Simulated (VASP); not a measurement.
# PrS (Fm-3m) in VASP: reference runs

How does PrS come out in PBE? The cell is run as given and disturbed.

Program: VASP 6.6.1. These are calculated values, not measurements. Logs are shortened: lines on timing, memory, paths and dates and some standing lists are left out, and cuts for length are marked.

## (1) The structure

It takes space group Fm-3m (No. 225, cubic). The conventional cell has a = 5.733 Å, b = 5.733 Å, c = 5.733 Å, α = 90.00°, β = 90.00°, γ = 90.00°. Around Pr (site symmetry m-3m) lie 6 S at 2.87 Å. S (site symmetry m-3m) is surrounded by 6 Pr at 2.87 Å.

## (2) Single point, PBE, collinear spin, ferromagnetic start

Contents of INCAR:

```
SYSTEM = PrS
PREC = Accurate
ENCUT = 520
EDIFF = 1E-7
ISMEAR = -1
SIGMA = 0.05
LREAL = .False.
LASPH = .True.
NELM = 100
ALGO = Normal
ISIF = 2
LWAVE = .False.
LCHARG = .False.
ISPIN = 2
MAGMOM = 2 0
LORBIT = 11
LMAXMIX = 6
GGA = PE
NBANDS = 20
```

Contents of KPOINTS:

```
Automatic mesh
0
Gamma
  8 8 8
  0 0 0
```

Contents of POSCAR:

```
PrS
1.0
    0.0000000000      2.8666000000      2.8666000000
    2.8666000000      0.0000000000      2.8666000000
    2.8666000000      2.8666000000      0.0000000000
Pr S
1 1
Direct
    0.0000000000      0.0000000000      0.0000000000
    0.5000000000      0.5000000000      0.5000000000
```

Potentials or basis: VASP PAW PBE potentials, release 64 (Pr, S).

The run is started by

```console
$ cat potpaw_PBE.64/Pr/POTCAR potpaw_PBE.64/S/POTCAR > POTCAR
$ mpirun -np 1 vasp_std > vasp.out
```

OUTCAR:

```text
SYSTEM = PrS
   PREC = Accurate
   ENCUT = 520
   EDIFF = 1E-7
   ISMEAR = -1
   LREAL = .False.
   LASPH = .True.
   NELM = 100
   ISIF = 2
   ISPIN = 2
   LORBIT = 11
   GGA = PE

 ion  position               nearest neighbor table
   1  0.000  0.000  0.000-   2 2.87   2 2.87   2 2.87   2 2.87   2 2.87   2 2.87
   2  0.500  0.500  0.500-   1 2.87   1 2.87   1 2.87   1 2.87   1 2.87   1 2.87

  LATTYP: Found a face centered cubic cell.
 ALAT       =     5.7332000000

  Lattice vectors:

 A1 = (   0.0000000000,   2.8666000000,   2.8666000000)
 A2 = (   2.8666000000,   0.0000000000,   2.8666000000)
 A3 = (   2.8666000000,   2.8666000000,   0.0000000000)

Analysis of symmetry for initial positions (statically):
=====================================================================
 Subroutine PRICEL returns:
 Original cell was already a primitive cell.

 Routine SETGRP: Setting up the symmetry group for a
 face centered cubic supercell.

 Subroutine GETGRP returns: Found 48 space group operations
 (whereof 48 operations were pure point group operations)
 out of a pool of 48 trial point group operations.

The static configuration has the point symmetry O_h .

Analysis of symmetry for dynamics (positions and initial velocities):
=====================================================================
 Subroutine PRICEL returns:
 Original cell was already a primitive cell.

 Routine SETGRP: Setting up the symmetry group for a
 face centered cubic supercell.

 Subroutine GETGRP returns: Found 48 space group operations
 (whereof 48 operations were pure point group operations)
 out of a pool of 48 trial point group operations.

The dynamic configuration has the point symmetry O_h .

Analysis of structural, dynamic, and magnetic symmetry:
=====================================================================
 Subroutine PRICEL returns:
 Original cell was already a primitive cell.

 Routine SETGRP: Setting up the symmetry group for a
 face centered cubic supercell.

 Subroutine GETGRP returns: Found 48 space group operations
 (whereof 48 operations were pure point group operations)
 out of a pool of 48 trial point group operations.

The overall configuration has the point symmetry O_h .

 Subroutine INISYM returns: Found 48 space group operations
 (whereof 48 operations are pure point group operations),
 and found     1 'primitive' translations

----------------------------------------------------------------------------------------

                                     Primitive cell

  volume of cell :      47.1120

  direct lattice vectors                    reciprocal lattice vectors
     0.000000000  2.866600000  2.866600000    -0.174422661  0.174422661  0.174422661
     2.866600000  0.000000000  2.866600000     0.174422661 -0.174422661  0.174422661
     2.866600000  2.866600000  0.000000000     0.174422661  0.174422661 -0.174422661

  length of vectors
     4.053984598  4.053984598  4.053984598     0.302108911  0.302108911  0.302108911

  position of ions in fractional coordinates (direct lattice)
     0.000000000  0.000000000  0.000000000
     0.500000000  0.500000000  0.500000000

  ion indices of the primitive-cell ions
   primitive index   ion index
                 1           1
                 2           2

----------------------------------------------------------------------------------------

 KPOINTS: Automatic mesh

Automatic generation of k-mesh.
 Grid dimensions read from file:
 generate k-points for:    8    8    8

 Generating k-lattice:

  Cartesian coordinates                     Fractional coordinates (reciprocal lattice)
    -0.021802833  0.021802833  0.021802833     0.125000000  0.000000000  0.000000000
     0.021802833 -0.021802833  0.021802833     0.000000000  0.125000000  0.000000000
     0.021802833  0.021802833 -0.021802833     0.000000000  0.000000000  0.125000000

  Length of vectors
     0.037763614  0.037763614  0.037763614

  Shift w.r.t. Gamma in fractional coordinates (k-lattice)
     0.000000000  0.000000000  0.000000000

 Subroutine IBZKPT returns following result:
 ===========================================

 Found     29 irreducible k-points:

 Following reciprocal coordinates:
            Coordinates               Weight
  0.000000  0.000000  0.000000      1.000000
  0.125000  0.000000  0.000000      8.000000
  0.250000  0.000000  0.000000      8.000000
  0.375000  0.000000  0.000000      8.000000
  0.500000  0.000000  0.000000      4.000000
  0.125000  0.125000  0.000000      6.000000
[... 16 lines left out ...]
  0.500000  0.250000  0.125000     48.000000
 -0.375000  0.250000  0.125000     24.000000
 [... further k-points ...]
   k-points           NKPTS =     29   k-points in BZ     NKDIM =     29   number of bands    NBANDS=     20
   number of dos      NEDOS =    301   number of ions     NIONS =      2
   total plane-waves  NPLWV =  27000
   dimension x,y,z NGX =    30 NGY =   30 NGZ =   30
   dimension x,y,z NGXF=    60 NGYF=   60 NGZF=   60
   ions per type =               1   1
   NGX,Y,Z   is equivalent  to a cutoff of  12.30, 12.30, 12.30 a.u.
   NGXF,Y,Z  is equivalent  to a cutoff of  24.60, 24.60, 24.60 a.u.
 SYSTEM =  PrS
   PREC   = accura    normal or accurate (medium, high low for compatibility)
   ISTART =      0    job   : 0-new  1-cont  2-samecut
   ICHARG =      2    charge: 1-file 2-atom 10-const
   ISPIN  =      2    spin polarized calculation?
   LNONCOLLINEAR =      F non collinear calculations
   LSORBIT =      F    spin-orbit coupling
   LASPH  =      T    aspherical Exc in radial PAW
   ENCUT  =  520.0 eV  38.22 Ry    6.18 a.u.   7.54  7.54  7.54*2*pi/ulx,y,z
   NELM   =    100;   NELMIN=  2; NELMDL= -5     # of ELM steps
   EDIFF  = 0.1E-06   stopping-criterion for ELM
   LREAL  =      F    real-space projection
   EDIFFG = 0.1E-05   stopping-criterion for IOM
   NSW    =      0    number of steps for IOM
   IBRION =     -1    ionic relax: 0-MD 1-quasi-New 2-CG
   NFREE  =      0    steps in history (QN), initial steepest desc. (CG)
   ISIF   =      2    stress and relaxation
   ISYM   =      2    0-nonsym 1-usesym 2-fastsym
   POTIM  = 0.5000    time-step for ionic-motion
   TEBEG  =    0.0;   TEEND  =   0.0 temperature during run
   PSTRESS=    0.0 pullay stress
   NELECT =      19.0000    total number of electrons
   NUPDOWN=      -1.0000    fix difference up-down
   EMIN   =  10.00;   EMAX   =-10.00  energy-range for DOS
   EFERMI =   0.00;   METHOD = LEGACY
   ISMEAR =    -1;   SIGMA  =   0.05  broadening in eV -4-tet -1-fermi 0-gaus
   EFERMI_NEDOS =   21; number of points for ismear=-14 and -15
   IALGO  =     38    algorithm
   IMIX   =      4    mixing-type and parameters
     AMIX     =   0.40;   BMIX     =  1.00
     AMIX_MAG =   1.60;   BMIX_MAG =  1.00
  volume/ion in A,a.u.               =      23.56       158.96
  Fermi-wavevector in a.u.,A,eV,Ry     =   1.209527  2.285675 19.904722  1.462956
  Thomas-Fermi vector in A             =   2.345102
   LORBIT       =     11    0 simple, 1 ext, 2 COOP (PROOUT), +10 PAW based schemes
   GGA     = PE    functional components
   LHFCALC =     F    Hartree Fock is set to
   AEXX    =    0.0000 exact exchange contribution
   IVDW    =     0    specifies the selected vdW correction
   LEPSILON=     F    determine dielectric tensor
   LRPA    =     F    only Hartree local field effects (RPA)
 spin polarized calculation
  energy-cutoff  :      520.00
  volume of cell :       47.11
 maximum number of plane-waves:      1287
   NGX = 15   NGY = 15   NGZ = 15

 number of electron      18.9999996 magnetization       2.5237020

 Free energy of the ion-electron system (eV)
  ---------------------------------------------------
  ext. energy  EPLUGINS =         0.00000000
  ---------------------------------------------------
  free energy    TOTEN  =       -13.99163620 eV

  energy without entropy =      -13.92799744  energy(sigma->0) =      -13.95981682

 E-fermi :   7.6288     XC(G=0): -10.4165

 val. band max:        7.6204340752   @ k =   0.2500   0.1250   0.0000
 cond. band min:       7.6300085280   @ k =   0.5000   0.3750   0.1250
 fundamental gap:      0.0095744528
 Fermi energy:         7.6287925459

 spin component 1

 k-point     1 :       0.0000    0.0000    0.0000
  band No.  band energies     occupation
      1     -28.4576      1.00000
      2     -10.3428      1.00000
      3     -10.3428      1.00000
      4     -10.3428      1.00000
      5      -6.3881      1.00000
      6       4.4249      1.00000
[... 12 lines left out ...]
     19       8.9162      0.00000
     20       8.9162      0.00000
[... 507 lines left out ...]
 k-point    24 :      -0.3750    0.2500    0.1250
  band No.  band energies     occupation
      1     -28.3890      1.00000
      2     -11.1503      1.00000
      3     -10.5932      1.00000
      4     -10.4726      1.00000
      5      -5.3094      1.00000
      6       2.3133      1.00000
[... 12 lines left out ...]
     19      12.4413      0.00000
     20      13.2107      0.00000

 [... further k-points ...]

 spin component 2

 k-point     1 :       0.0000    0.0000    0.0000
  band No.  band energies     occupation
      1     -27.4032      1.00000
      2      -9.5268      1.00000
      3      -9.5268      1.00000
      4      -9.5268      1.00000
      5      -6.3576      1.00000
      6       4.5138      1.00000
[... 12 lines left out ...]
     19       9.8727      0.00000
     20       9.8727      0.00000
[... 507 lines left out ...]
 k-point    24 :      -0.3750    0.2500    0.1250
  band No.  band energies     occupation
      1     -27.3278      1.00000
      2     -10.4515      1.00000
      3      -9.7924      1.00000
      4      -9.6635      1.00000
      5      -5.2179      1.00000
      6       2.5065      1.00000
[... 12 lines left out ...]
     19      12.9283      0.00000
     20      13.6135      0.00000

 [... further k-points ...]

------------------------ aborting loop because EDIFF is reached ----------------------------------------

  FORCE on cell =-STRESS in cart. coord.  units (eV):
  Direction    XX          YY          ZZ          XY          YZ          ZX
  --------------------------------------------------------------------------------------
  -------------------------------------------------------------------------------------
  Total        0.5399174      0.5399174      0.5399174      0.0000000     -0.0000000      0.0000000
  in kB       18.3614352     18.3614352     18.3614352      0.0000000     -0.0000000      0.0000000
  external PRESSURE =      18.3614352 kB  Pullay stress =       0.0000000 kB

 VOLUME and BASIS-vectors are now :
 -----------------------------------------------------------------------------
  energy-cutoff  :      520.00
  volume of cell :       47.11
      direct lattice vectors                 reciprocal lattice vectors
     0.000000000  2.866600000  2.866600000    -0.174422661  0.174422661  0.174422661
     2.866600000  0.000000000  2.866600000     0.174422661 -0.174422661  0.174422661
     2.866600000  2.866600000  0.000000000     0.174422661  0.174422661 -0.174422661

 POSITION                                       TOTAL-FORCE (eV/Angst)
 -----------------------------------------------------------------------------------
      0.00000      0.00000      0.00000        -0.000000      0.000000     -0.000000
      2.86660      2.86660      2.86660         0.000000     -0.000000      0.000000
 -----------------------------------------------------------------------------------
    total drift:                               -0.000000      0.000000      0.000000

  FREE ENERGIE OF THE ION-ELECTRON SYSTEM (eV)
  ---------------------------------------------------
  free  energy   TOTEN  =       -13.9916361994 eV

  energy  without entropy=      -13.9279974400  energy(sigma->0) =      -13.95981682

 total charge

# of ion       s       p       d       f       tot
--------------------------------------------------
    1        1.955   5.371   0.491   2.232  10.050
    2        1.323   2.447   0.000   0.000   3.769
--------------------------------------------------
tot          3.278   7.818   0.491   2.232  13.819

 magnetization (x)

# of ion       s       p       d       f       tot
--------------------------------------------------
    1       -0.019  -0.042   0.086   2.128   2.153
    2       -0.005  -0.045   0.000   0.000  -0.050
--------------------------------------------------
tot         -0.024  -0.087   0.086   2.128   2.103
```

Run time: 1.7 min. Hardware: 1 thread of Intel Xeon Platinum 8488C (Sapphire Rapids), shared host; peak memory 0.21 GiB.

Results:

```
Free energy                                           : -13.9916 eV
Pressure                                              : 1.8 GPa
Band gap on the k mesh                                : none (metal or under the smearing width)
Net moment                                            : 2.52 μB per cell
Site moments                                          : Pr +2.15; S -0.05 μB
Valence electrons inside the program's atomic spheres : Pr 10.05; S 3.77
```

Levels at points of the mesh, in eV from the Fermi level:
Spin up:
```csv
k point,band 8,band 9,band 10,band 11,band 12,band 13
"(0.00, 0.00, 0.00)",-3.20,0.02,0.02,0.02,0.25,0.25
"(0.50, 0.00, 0.00)",-4.69,-0.25,-0.25,0.03,0.20,0.49
"(0.50, 0.50, 0.00)",-3.35,-1.88,-0.18,0.03,0.03,0.43
```
Spin down:
```csv
k point,band 6,band 7,band 8,band 9,band 10,band 11
"(0.00, 0.00, 0.00)",-3.12,-3.12,-3.12,0.77,0.77,0.77
"(0.50, 0.00, 0.00)",-5.74,-4.60,-4.60,1.10,1.52,1.52
"(0.50, 0.50, 0.00)",-3.68,-3.21,-3.21,-1.39,1.47,1.71
```

Caveat: the magnetic or orbital state may not be the lowest; spin-orbit coupling is left out, which moves the levels of the heavy elements; without U or exact exchange the f levels are misplaced, which can shift volumes. The state reached can hang on the start; a lower one may exist.

[end of part 1 of 2]
